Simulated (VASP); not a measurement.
# ScHO2 (P1) in VASP: reference runs

Aim: a first look at ScHO2 with PBE, on the cell as given and on a disturbed one.

Program: VASP 6.6.1. These are calculated values, not measurements. Logs are shortened: lines on timing, memory, paths and dates and some standing lists are left out, and cuts for length are marked.

## Step 1: Starting point

The typed cell holds 8 atoms: a = 3.402 Å, b = 3.858 Å, c = 7.172 Å, α = 85.98°, β = 81.63°, γ = 81.01°.

The cell comes from a database or a generator and needn't be the stable form of this composition.

## Step 2: Single point, PBE

INCAR reads:

```
  PREC = Accurate
  ENCUT = 520
  EDIFF = 1E-7
  ISMEAR = -1
  SIGMA = 0.05
  LREAL = False
  LASPH = True
  NELM = 80
  ALGO = Normal
  ISIF = 2
  LWAVE = False
  LCHARG = False
  GGA = PE
  NBANDS = 34
```

KPOINTS reads:

```
regular mesh
0
Gamma
  8 7 4
```

POSCAR reads:

```
ScHO2
1.0
    3.4019080000      0.0000000000      0.0000000000
    0.6027560000      3.8103300000      0.0000000000
    1.0441050000      0.3434470000      7.0871870000
Sc O H
2 4 2
Direct
    0.4345550000      0.8068050000      0.3063680000
    0.5888210000      0.1878450000      0.6835640000
    0.9575560000      0.8478570000      0.1633240000
    0.0586020000      0.1593440000      0.8411560000
    0.7057740000      0.7049190000      0.5722970000
    0.2844590000      0.2920350000      0.4312430000
    0.0199170000      0.0308070000      0.9756270000
    0.0285710000      0.4724810000      0.4869340000
```

Potentials or basis: VASP PAW PBE potentials, release 64 (Sc_sv, O, H).

On the command line:

```
cat potpaw_PBE.64/Sc_sv/POTCAR potpaw_PBE.64/O/POTCAR potpaw_PBE.64/H/POTCAR > POTCAR
mpirun -np 1 vasp_std > vasp.out
```

OUTCAR:

```text
PREC = Accurate
   ENCUT = 520
   EDIFF = 1E-7
   ISMEAR = -1
   LREAL = False
   LASPH = True
   NELM = 80
   ISIF = 2
   GGA = PE

 ion  position               nearest neighbor table
   1  0.435  0.807  0.306-   3 1.94   3 2.02   6 2.09   5 2.22   6 2.22   2 3.31
   2  0.589  0.188  0.684-   4 2.00   5 2.04   4 2.07   5 2.17   6 2.20   1 3.31
   3  0.958  0.848  0.163-   1 1.94   1 2.02
   4  0.059  0.159  0.841-   7 1.05   2 2.00   2 2.07
   5  0.706  0.705  0.572-   8 1.40   2 2.04   2 2.17   1 2.22
   6  0.284  0.292  0.431-   8 1.07   1 2.09   2 2.20   1 2.22
   7  0.020  0.031  0.976-   4 1.05
   8  0.029  0.472  0.487-   6 1.07   5 1.40

  Warning from LATTYP: Got some problem with cell dimensions!
  Tried to take original basis but could not verify dimensions!
  LATTYP: Found a triclinic cell.
 ALAT       =     3.4019080000
 B/A-ratio  =     2.1978819148
 C/A-ratio  =     1.1339843396
 COS(alpha) =     0.0039014431
 COS(beta)  =     0.1562470839
 COS(gamma) =     0.3153411129

  Lattice vectors:

 A1 = (   3.4019080000,   0.0000000000,   0.0000000000)
 A2 = (   2.3578030000,  -0.3434470000,  -7.0871870000)
 A3 = (   0.6027560000,   3.8103300000,   0.0000000000)

Analysis of symmetry for initial positions (statically):
=====================================================================
 Subroutine PRICEL returns:
 Original cell was already a primitive cell.

 Routine SETGRP: Setting up the symmetry group for a
 triclinic supercell.

 Subroutine GETGRP returns: Found  1 space group operations
 (whereof  1 operations were pure point group operations)
 out of a pool of  2 trial point group operations.

The static configuration has the point symmetry C_1 .

Analysis of symmetry for dynamics (positions and initial velocities):
=====================================================================
 Subroutine PRICEL returns:
 Original cell was already a primitive cell.

 Routine SETGRP: Setting up the symmetry group for a
 triclinic supercell.

 Subroutine GETGRP returns: Found  1 space group operations
 (whereof  1 operations were pure point group operations)
 out of a pool of  2 trial point group operations.

The dynamic configuration has the point symmetry C_1 .

 Subroutine INISYM returns: Found  1 space group operations
 (whereof  1 operations are pure point group operations),
 and found     1 'primitive' translations

----------------------------------------------------------------------------------------

                                     Primitive cell
[... 105 lines left out ...]
   EDIFFG = 0.1E-05   stopping-criterion for IOM
   NSW    =      0    number of steps for IOM
   IBRION =     -1    ionic relax: 0-MD 1-quasi-New 2-CG
   NFREE  =      0    steps in history (QN), initial steepest desc. (CG)
   ISIF   =      2    stress and relaxation
   ISYM   =      2    0-nonsym 1-usesym 2-fastsym
   POTIM  = 0.5000    time-step for ionic-motion
   TEBEG  =    0.0;   TEEND  =   0.0 temperature during run
   PSTRESS=    0.0 pullay stress
   NELECT =      48.0000    total number of electrons
   NUPDOWN=      -1.0000    fix difference up-down
   EMIN   =  10.00;   EMAX   =-10.00  energy-range for DOS
   EFERMI =   0.00;   METHOD = LEGACY
   ISMEAR =    -1;   SIGMA  =   0.05  broadening in eV -4-tet -1-fermi 0-gaus
   EFERMI_NEDOS =   21; number of points for ismear=-14 and -15
   IALGO  =     38    algorithm
   IMIX   =      4    mixing-type and parameters
     AMIX     =   0.40;   BMIX     =  1.00
     AMIX_MAG =   1.60;   BMIX_MAG =  1.00
  volume/ion in A,a.u.               =      11.48        77.49
  Fermi-wavevector in a.u.,A,eV,Ry     =   1.318567  2.491730 23.655349  1.738619
  Thomas-Fermi vector in A             =   2.448528
   LORBIT       =      0    0 simple, 1 ext, 2 COOP (PROOUT), +10 PAW based schemes
   GGA     = PE    functional components
   LHFCALC =     F    Hartree Fock is set to
   AEXX    =    0.0000 exact exchange contribution
   IVDW    =     0    specifies the selected vdW correction
   LEPSILON=     F    determine dielectric tensor
   LRPA    =     F    only Hartree local field effects (RPA)
 non-spin polarized calculation
  energy-cutoff  :      520.00
  volume of cell :       91.87
 maximum number of plane-waves:      2494
 NGX is ok and might be reduce to    28
   NGX = 13   NGY = 15   NGZ = 27

 number of electron      47.9999994 magnetization

 Free energy of the ion-electron system (eV)
  ---------------------------------------------------
  ext. energy  EPLUGINS =         0.00000000
  ---------------------------------------------------
  free energy    TOTEN  =       -58.37700711 eV

  energy without entropy =      -58.37700711  energy(sigma->0) =      -58.37700711

 E-fermi :   1.7025     XC(G=0):  -9.4253

 val. band max:        0.4731796570   @ k =   0.5000   0.4286  -0.0000
 cond. band min:       4.9515710115   @ k =  -0.3750   0.4286   0.2500
 fundamental gap:      4.4783913545
 Fermi energy:         1.7025472459

 k-point     1 :       0.0000    0.0000    0.0000
  band No.  band energies     occupation
      1     -47.0168      2.00000
      2     -46.5475      2.00000
      3     -25.8378      2.00000
      4     -25.6285      2.00000
      5     -25.5887      2.00000
      6     -25.3168      2.00000
[... 877 lines left out ...]
     33       7.6745      0.00000
     34       8.1396      0.00000

 [... further k-points ...]
[... 5 lines left out ...]
  --------------------------------------------------------------------------------------
  -------------------------------------------------------------------------------------
  Total        0.4840129      0.2454627      0.5840139      0.0111061      0.0222686      0.0008798
  in kB        8.4412830      4.2809190     10.1853212      0.1936926      0.3883696      0.0153446
  external PRESSURE =       7.6358411 kB  Pullay stress =       0.0000000 kB

 VOLUME and BASIS-vectors are now :
 -----------------------------------------------------------------------------
  energy-cutoff  :      520.00
  volume of cell :       91.87
      direct lattice vectors                 reciprocal lattice vectors
     3.401908000  0.000000000  0.000000000     0.293952688 -0.046500368 -0.041052544
     0.602756000  3.810330000  0.000000000     0.000000000  0.262444460 -0.012718130
     1.044105000  0.343447000  7.087187000     0.000000000  0.000000000  0.141099706

 POSITION                                       TOTAL-FORCE (eV/Angst)
 -----------------------------------------------------------------------------------
      2.28450      3.17941      2.17129         0.021380      0.029625     -0.028065
      2.83005      0.95052      4.84455        -0.028736     -0.025259      0.027723
      3.93910      3.28671      1.15751         0.060320      0.064192      0.013457
      1.17366      0.89605      5.96143        -0.020914      0.018607     -0.134574
      3.42341      2.88253      4.05598        -0.024154      0.000042      0.054214
      1.59399      1.26086      3.05630         0.018330     -0.000872     -0.032234
      1.10498      0.45246      6.91445        -0.014442     -0.075130      0.129864
      0.89040      1.96754      3.45099        -0.011783     -0.011206     -0.030383
 -----------------------------------------------------------------------------------
    total drift:                               -0.000399     -0.000132     -0.000653

  FREE ENERGIE OF THE ION-ELECTRON SYSTEM (eV)
  ---------------------------------------------------
  free  energy   TOTEN  =       -58.3770071083 eV

  energy  without entropy=      -58.3770071083  energy(sigma->0) =      -58.37700711
```

Run time: 4.3 min. Hardware: 1 thread of Intel Xeon Platinum 8488C (Sapphire Rapids), shared host; peak memory 0.42 GiB.

What came out:

```yaml
Free_energy: -58.3770 eV
Pressure: 0.8 GPa
Largest_force: 0.151 eV/Å
Band_gap_on_the_k_mesh: 4.48 eV, indirect (least direct gap 4.52 eV)
```

Forces on the atoms (eV/Å):
```
Sc   0.021  0.030 -0.028
Sc  -0.029 -0.025  0.028
O    0.060  0.064  0.013
O   -0.021  0.019 -0.135
O   -0.024  0.000  0.054
O    0.018 -0.001 -0.032
H   -0.014 -0.075  0.130
H   -0.012 -0.011 -0.030
```

Stress tensor (GPa, compression positive):
```
0.84 0.02 0.00
0.02 0.43 0.04
0.00 0.04 1.02
```

Levels at points of the mesh, in eV from the valence-band top:
```tsv
k point	band 22	band 23	band 24	band 25	band 26	band 27
(0.00, 0.00, 0.00)	-0.81	-0.38	-0.11	4.72	4.83	5.34
(0.50, 0.00, 0.00)	-0.58	-0.19	-0.03	4.86	5.02	5.41
(0.00, 0.00, 0.50)	-0.86	-0.33	-0.09	4.69	4.85	5.45
(0.50, 0.00, 0.50)	-0.68	-0.22	-0.02	4.84	4.87	5.44
```

Caveat: an odd mesh through Γ misses points on the zone boundary, where band edges often lie.

## Step 3: Single point, PBE (atoms moved at random, drawn with an rms of 0.05 Å)

INCAR reads:

```
SYSTEM = ScHO2
PREC = Accurate ; ENCUT = 520
EDIFF = 1E-7 ; ISMEAR = -1
SIGMA = 0.05 ; LREAL = .FALSE.
LASPH = .TRUE. ; NELM = 100
ALGO = Normal ; ISIF = 2
LWAVE = .FALSE. ; LCHARG = .FALSE.
GGA = PE ; NBANDS = 34
```

KPOINTS reads:

```
Automatic mesh
0
G
  8 7 4
  0 0 0
```

POSCAR reads:

```
ScHO2
1.0
    3.4019080000      0.0000000000      0.0000000000
    0.6027560000      3.8103300000      0.0000000000
    1.0441050000      0.3434470000      7.0871870000
Sc O H
2 4 2
Direct
    0.4413950000      0.8083820000      0.3050960000
    0.5810440000      0.1978700000      0.6846290000
    0.9532480000      0.8458690000      0.1632280000
    0.0899280000      0.1614140000      0.8340730000
    0.7008880000      0.6994500000      0.5709700000
    0.2775520000      0.2878580000      0.4294310000
    0.0350890000      0.0346990000      0.9747690000
    0.0131830000      0.4645690000      0.4871590000
```

Potentials or basis: VASP PAW PBE potentials, release 64 (Sc_sv, O, H).

On the command line:

```
cat potpaw_PBE.64/Sc_sv/POTCAR potpaw_PBE.64/O/POTCAR potpaw_PBE.64/H/POTCAR > POTCAR
mpirun -np 1 vasp_std > vasp.out
```

OUTCAR:

```text
SYSTEM = ScHO2
   PREC = Accurate
   ENCUT = 520
   EDIFF = 1E-7
   ISMEAR = -1
   LREAL = .FALSE.
   LASPH = .TRUE.
   NELM = 100
   ISIF = 2
   GGA = PE

 ion  position               nearest neighbor table
   1  0.441  0.808  0.305-   3 1.91   3 2.05   6 2.07   5 2.20   6 2.26   2 3.33
   2  0.581  0.198  0.685-   4 1.87   5 2.10   5 2.12   4 2.15   6 2.21   1 3.33
   3  0.953  0.846  0.163-   1 1.91   1 2.05
   4  0.090  0.161  0.834-   7 1.09   2 1.87   2 2.15
   5  0.701  0.699  0.571-   8 1.38   2 2.10   2 2.12   1 2.20
   6  0.278  0.288  0.429-   8 1.09   1 2.07   2 2.21   1 2.26
   7  0.035  0.035  0.975-   4 1.09
   8  0.013  0.465  0.487-   6 1.09   5 1.38

  Warning from LATTYP: Got some problem with cell dimensions!
  Tried to take original basis but could not verify dimensions!
  LATTYP: Found a triclinic cell.
 ALAT       =     3.4019080000
 B/A-ratio  =     2.1978819148
 C/A-ratio  =     1.1339843396
 COS(alpha) =     0.0039014431
 COS(beta)  =     0.1562470839
 COS(gamma) =     0.3153411129

  Lattice vectors:

 A1 = (   3.4019080000,   0.0000000000,   0.0000000000)
[... 189 lines left out ...]

 E-fermi :   1.5475     XC(G=0):  -9.4220

 val. band max:        0.4269642883   @ k =   0.5000   0.0000   0.5000
 cond. band min:       5.0416711782   @ k =  -0.3750   0.4286   0.2500
 fundamental gap:      4.6147068899
 Fermi energy:         1.5474662040

 k-point     1 :       0.0000    0.0000    0.0000
  band No.  band energies     occupation
      1     -46.8781      2.00000
      2     -46.4415      2.00000
      3     -25.7829      2.00000
      4     -25.5185      2.00000
      5     -25.4454      2.00000
      6     -25.2228      2.00000
[... 877 lines left out ...]
     33       7.6477      0.00000
     34       8.1738      0.00000

 [... further k-points ...]
[... 5 lines left out ...]
  --------------------------------------------------------------------------------------
  -------------------------------------------------------------------------------------
  Total        2.8433718     -0.3134163      0.3066667      0.1108603      0.3953450     -2.0737034
  in kB       49.5889822     -5.4660441      5.3483287      1.9334259      6.8948970    -36.1658087
  external PRESSURE =      16.4904223 kB  Pullay stress =       0.0000000 kB

 VOLUME and BASIS-vectors are now :
 -----------------------------------------------------------------------------
  energy-cutoff  :      520.00
  volume of cell :       91.87
      direct lattice vectors                 reciprocal lattice vectors
     3.401908000  0.000000000  0.000000000     0.293952688 -0.046500368 -0.041052544
     0.602756000  3.810330000  0.000000000     0.000000000  0.262444460 -0.012718130
     1.044105000  0.343447000  7.087187000     0.000000000  0.000000000  0.141099706

 POSITION                                       TOTAL-FORCE (eV/Angst)
 -----------------------------------------------------------------------------------
      2.30739      3.18499      2.16227        -0.597831     -0.194015      0.459021
      2.81075      0.98908      4.85209         1.379950     -0.385315     -1.237166
      3.92314      3.27910      1.15683         0.568674      0.306192     -0.705761
      1.27408      0.90150      5.91123        -1.686357     -0.379060      1.868283
      3.40211      2.86123      4.04657        -0.005331      0.275046      0.181644
      1.56609      1.24432      3.04346         0.038985      0.168810      0.055960
      1.15805      0.46700      6.90837        -0.022020      0.088881     -0.388346
      0.83351      1.93747      3.45259         0.323930      0.119462     -0.233636
 -----------------------------------------------------------------------------------
    total drift:                               -0.000169      0.000433      0.000110

  FREE ENERGIE OF THE ION-ELECTRON SYSTEM (eV)
  ---------------------------------------------------
  free  energy   TOTEN  =       -58.2014909709 eV

  energy  without entropy=      -58.2014909708  energy(sigma->0) =      -58.20149097
```

OSZICAR:

```text
N       E                     dE             d eps       ncg     rms          rms(c)
DAV:   1     0.773568640757E+03    0.77357E+03   -0.22434E+04  7752   0.147E+03
DAV:   2     0.723130327063E+02   -0.70126E+03   -0.67543E+03  7968   0.509E+02
DAV:   3    -0.636339556473E+02   -0.13595E+03   -0.12913E+03 12566   0.206E+02
DAV:   4    -0.704419919286E+02   -0.68080E+01   -0.67792E+01 12564   0.546E+01
DAV:   5    -0.705269635789E+02   -0.84972E-01   -0.84892E-01 12384   0.711E+00    0.246E+01
DAV:   6    -0.582457165643E+02    0.12281E+02   -0.52320E+01 12610   0.627E+01    0.956E+00
DAV:   7    -0.583037885746E+02   -0.58072E-01   -0.41744E+00 11704   0.156E+01    0.651E+00
DAV:   8    -0.582093114422E+02    0.94477E-01   -0.73741E-01 11820   0.789E+00    0.898E-01
DAV:   9    -0.582007848496E+02    0.85266E-02   -0.45895E-02 11112   0.203E+00    0.495E-01
DAV:  10    -0.581997720229E+02    0.10128E-02   -0.23354E-02 11762   0.112E+00    0.168E-01
DAV:  11    -0.582009981248E+02   -0.12261E-02   -0.20980E-03 11318   0.451E-01    0.701E-02
DAV:  12    -0.582013296110E+02   -0.33149E-03   -0.57397E-04 10718   0.181E-01    0.386E-02
DAV:  13    -0.582014794734E+02   -0.14986E-03   -0.22045E-04  9836   0.122E-01    0.249E-02
DAV:  14    -0.582014853710E+02   -0.58975E-05   -0.47433E-05 11638   0.797E-02    0.752E-03
DAV:  15    -0.582014903950E+02   -0.50241E-05   -0.12729E-05  9652   0.258E-02    0.485E-03
DAV:  16    -0.582014907536E+02   -0.35855E-06   -0.15441E-06 11224   0.108E-02    0.228E-03
DAV:  17    -0.582014909560E+02   -0.20247E-06   -0.10320E-06  9000   0.580E-03    0.823E-04
DAV:  18    -0.582014909709E+02   -0.14857E-07   -0.70038E-08  6392   0.294E-03
   1 F= -.58201491E+02 E0= -.58201491E+02  d E =-.625752E-10
```

It took 4.5 min on 1 thread of Intel Xeon Platinum 8488C (Sapphire Rapids), shared host; peak memory 0.41 GiB.

Results:

* Free energy: -58.2015 eV
* Pressure: 1.6 GPa
* Largest force: 2.545 eV/Å
* Band gap on the k mesh: 4.61 eV, indirect (least direct gap 4.71 eV)

Forces on the atoms (eV/Å):
```
Sc  -0.598 -0.194  0.459
Sc   1.380 -0.385 -1.237
O    0.569  0.306 -0.706
O   -1.686 -0.379  1.868
O   -0.005  0.275  0.182
O    0.039  0.169  0.056
H   -0.022  0.089 -0.388
H    0.324  0.119 -0.234
```

Stress tensor (GPa, compression positive):
```
 4.96  0.19 -3.62
 0.19 -0.55  0.69
-3.62  0.69  0.53
```

Caveat: an odd mesh through Γ misses points on the zone boundary, where band edges often lie.
